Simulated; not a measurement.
Cell and atoms are relaxed with the symmetry kept. Start:

```cif
data_structure
_symmetry_space_group_name_H-M 'I4/mcm'
_symmetry_Int_Tables_number 140
_cell_length_a 6.5507
_cell_length_b 6.5507
_cell_length_c 5.1656
_cell_angle_alpha 90.000
_cell_angle_beta 90.000
_cell_angle_gamma 90.000
_cell_volume 221.67
loop_
_atom_site_label
_atom_site_type_symbol
_atom_site_symmetry_multiplicity
_atom_site_Wyckoff_symbol
_atom_site_fract_x
_atom_site_fract_y
_atom_site_fract_z
_atom_site_occupancy
Hf1 Hf 8 h 0.15649 0.34351 0.00000 1
Si1 Si 4 a 0.00000 0.00000 0.25000 1
```

Level of theory: DFT PBE, scalar-relativistic, plane waves, PAW.

Settings: cutoff 420 eV, Γ-centred mesh 10×10×10 on the computed 6-atom cell, Gaussian smearing of 0.10 eV; no spin polarisation.

Problem. What does it relax to?

Solution. The volume increases by 0.29 Å³/atom to 18.76 Å³/atom, and the energy falls by 2.0 meV/atom. Final structure:
```xyz
6
Lattice="-3.2919 3.2919 2.5966 3.2919 -3.2919 2.5966 3.2919 3.2919 -2.5966" Properties=species:S:1:pos:R:3 pbc="T T T"
Hf    1.0330    2.2589    2.5966
Hf    2.2589   -1.0330    2.5966
Hf    2.2589    1.0330    0.0000
Hf    1.0330    4.3249    0.0000
Si    0.0000    0.0000    3.8949
Si    0.0000    0.0000    1.2983
```

Spin–orbit coupling is left out, which can shift energies with elements as heavy as these.

Time and hardware: a run of the PBE cell relaxation behind this (6 atoms in its input) needed 2 min (wall time) on 2 threads of Arm Neoverse V2. Command: `dft run input.yaml --threads 2 --pin off --max-ram 5120MiB --backend cpu --events-out ev --progress --plain --runs-dir out`. The host was shared, and the program was a development build.
